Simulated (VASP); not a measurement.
# Be₂C: convergence, excitons by G0W0 and the Bethe-Salpeter equation

Be₂C, Fm-3m (no. 225), 3 atoms in the cell. PBE, G0W0 and BSE; PAW potentials C_GW, Be_GW (PBE set). VASP 6.6.1.

Wanted: first bright excitation within 0.05 eV; spectrum broadened by 0.3 eV (imaginary part of ε) within 12 %.

GW step before the BSE: G0W0.

POSCAR:
```
Be2C
1.0
    0.0000000000      2.1650000000      2.1650000000
    2.1650000000      0.0000000000      2.1650000000
    2.1650000000      2.1650000000      0.0000000000
C Be
1 2
Direct
    0.0000000000      0.0000000000      0.0000000000
    0.7500000000      0.7500000000      0.7500000000
    0.2500000000      0.2500000000      0.2500000000
```

The series start from Conduction bands in the pairs: 4; Valence bands in the pairs: 3; Largest pair energy, which also ends the spectrum (eV): 25; Grid for exchange-like terms: Normal; Cutoff of the response function (eV): 120; Bands in all (NBANDS): 94; Frequency points: 96; k mesh: 6 × 6 × 6. Each series keeps the choices made before it, and each single choice may use up half of a tolerance. Times cover all steps of a run.

## Conduction bands in the pairs

| Conduction bands in the pairs | First bright excitation (eV) | Spectrum broadened by 0.3 eV (imaginary part of ε), largest deviation against the largest value | Time (s) |
|---|---|---|---|
| 1 | 4.777 | 41 % | 167 |
| 2 | 4.777 | 22 % | 183 |
| 4 | 4.778 | 1.7 % | 217 |
| 8 (reference) | 4.778 | 0 % | 343 |

## Valence bands in the pairs

| Valence bands in the pairs | First bright excitation (eV) | Spectrum broadened by 0.3 eV (imaginary part of ε), largest deviation against the largest value | Time (s) |
|---|---|---|---|
| 1 | 4.775 | 42 % | 184 |
| 2 | 4.774 | 6.5 % | 198 |
| 3 | 4.778 | 0.47 % | 217 |
| 4 (reference) | 4.778 | 0 % | 221 |

## Largest pair energy, which also ends the spectrum (eV)

| Largest pair energy, which also ends the spectrum (eV) | First bright excitation (eV) | Spectrum broadened by 0.3 eV (imaginary part of ε), largest deviation against the largest value |
|---|---|---|
| 9 | 4.780 | 20 % |
| 13 | 4.778 | 4.9 % |
| 18 | 4.778 | 1.4 % |
| 25 (reference) | 4.778 | 0 % |

## Grid for exchange-like terms

| Grid for exchange-like terms | First bright excitation (eV) | Spectrum broadened by 0.3 eV (imaginary part of ε), largest deviation against the largest value | Time (s) |
|---|---|---|---|
| Normal | 4.778 | 0 % | 174 |
| Fast | 4.778 | 0.0036 % | 159 |

## Cutoff of the response function (eV)

| Cutoff of the response function (eV) | First bright excitation (eV) | Spectrum broadened by 0.3 eV (imaginary part of ε), largest deviation against the largest value |
|---|---|---|
| 50 | 4.498 | 33 % |
| 80 | 4.641 | 18 % |
| 120 | 4.778 | 4.4 % |
| 160 (reference) | 4.847 | 0 % |

## Bands in all (NBANDS)

| Bands in all (NBANDS) | First bright excitation (eV) | Spectrum broadened by 0.3 eV (imaginary part of ε), largest deviation against the largest value |
|---|---|---|
| 40 | 4.772 | 3.4 % |
| 64 | 4.816 | 1.9 % |
| 94 | 4.847 | 0.6 % |
| 154 (reference) | 4.867 | 0 % |

## Frequency points

| Frequency points | First bright excitation (eV) | Spectrum broadened by 0.3 eV (imaginary part of ε), largest deviation against the largest value | Time (s) |
|---|---|---|---|
| 32 | 4.854 | 3.1 % | 95 |
| 64 | 4.851 | 0.57 % | 95 |
| 96 | 4.847 | 0.079 % | 99 |
| 128 (reference) | 4.846 | 0 % | 98 |

## k mesh

| k mesh | First bright excitation (eV) | Spectrum broadened by 0.3 eV (imaginary part of ε), largest deviation against the largest value | Time (s) |
|---|---|---|---|
| 4 × 4 × 4 | 4.720 | 52 % | 19 |
| 6 × 6 × 6 (reference) | 4.854 | 0 % | 95 |

## Question

The rows run from the loosest to the tightest (no order: grid for exchange-like terms). For each series: choose the loosest value from which every tighter one stays within half of the tolerance; where there is no order, keep the first row unless others stay within half of the tolerance and take at least 30 % less time, and then take the fastest.

## Answer

- Conduction bands in the pairs: 4
- Valence bands in the pairs: 3
- Largest pair energy, which also ends the spectrum (eV): 13
- Grid for exchange-like terms: Normal
- Cutoff of the response function (eV): 160, the tightest run, since the next looser one is off by more than half of the tolerance (convergence isn't shown beyond it)
- Bands in all (NBANDS): 94
- Frequency points: 32
- k mesh: 6 × 6 × 6, the tightest run, since the next looser one is off by more than half of the tolerance (convergence isn't shown beyond it)

## All choices together

| Input | First bright excitation (eV) | Spectrum broadened by 0.3 eV (imaginary part of ε), largest deviation against the largest value |
|---|---|---|
| coarsest mesh, default bands (naive) | 4.637 | 56 % |
| chosen settings | 4.854 | 6.9 % |
| reference settings throughout | 4.865 | 0 % |

The chosen settings stay within the tolerance of the reference run, but the reference itself isn't shown to be converged in: Cutoff of the response function (eV), k mesh.

## The input

INCAR.step1:
```
SYSTEM = Be2C
  EDIFF = 1E-8
  ENCUT = 420
  ISMEAR = 0
  KPAR = 4
  LASPH = .True.
  LCHARG = .False.
  LWAVE = .True.
  PREC = Accurate
  SIGMA = 0.02
```

INCAR.step2, as INCAR.step1 but for:
```
- EDIFF = 1E-8
+ ALGO = Exact
+ EDIFF = 1E-7
+ ISTART = 1
+ LOPTICS = .True.
+ NBANDS = 94
+ NEDOS = 2000
+ NELM = 1
```

INCAR.step3:
```
SYSTEM = Be2C
  ALGO = EVGW0
  ENCUT = 420
  ENCUTGW = 160
  ISMEAR = 0
  ISTART = 1
  KPAR = 4
  LASPH = .True.
  LCHARG = .False.
  LWAVE = .True.
  NBANDS = 94
  NBANDSGW = 24
  NELMGW = 1
  NOMEGA = 32
  OMEGAMAX = 20
  PREC = Accurate
  PRECFOCK = Fast
  SIGMA = 0.02
```

INCAR.step4:
```
SYSTEM = Be2C
  ALGO = BSE
  ANTIRES = 0
  CSHIFT = 0.15
  ENCUT = 420
  ENCUTGW = 160
  IBSE = 2
  ISMEAR = 0
  ISTART = 1
  KPAR = 4
  LASPH = .True.
  LCHARG = .False.
  LWAVE = .False.
  NBANDS = 94
  NBANDSO = 3
  NBANDSV = 4
  NBSEEIG = 4
  NOMEGA = 1000
  OMEGAMAX = 13
  PREC = Accurate
  PRECFOCK = Normal
  SIGMA = 0.02
```

KPOINTS:
```
Automatic mesh
0
Gamma
  6 6 6
  0 0 0
```

Commands (each step's output is kept before the next begins):
```
cat potpaw_PBE.64/C_GW/POTCAR potpaw_PBE.64/Be_GW/POTCAR > POTCAR
cp INCAR.step1 INCAR
mpirun -np 4 vasp_std > vasp.out
cp INCAR.step2 INCAR
mpirun -np 4 vasp_std > vasp.out
cp INCAR.step3 INCAR
mpirun -np 4 vasp_std > vasp.out
cp INCAR.step4 INCAR
mpirun -np 4 vasp_std > vasp.out
```

Limits: The 6×6×6 mesh is coarse for a spectrum: peaks stand apart that a denser mesh merges; bands, mesh and cutoff of the G0W0 step are small, so absolute energies aren't converged; the pairs hold 3 valence and 4 conduction bands, and what lies beyond is missing from ε; spectra are compared up to 13 eV.

The chosen input took VASP 6.6.1 95 s on 4 cores (Intel Xeon Platinum 8375C @ 2.90GHz (Ice Lake)), a shared host.

## An input that fails: NBANDSO 1, NBANDSV 1, OMEGAMAX 1

VASP's message: The number of conduction band and valence band pairs is zero. This indicates that NBANDSV or NBANDSO are not properly set up. The VASP default is to set them to the number of occupied orbitals. Try to set them manually. It is also possible that OMEGAMAX is too small; please increase ….

Changes against the starting input:
```
(step 4)
- NBANDSO = 3
- NBANDSV = 4
- OMEGAMAX = 25
+ NBANDSO = 1
+ NBANDSV = 1
+ OMEGAMAX = 1.0
```
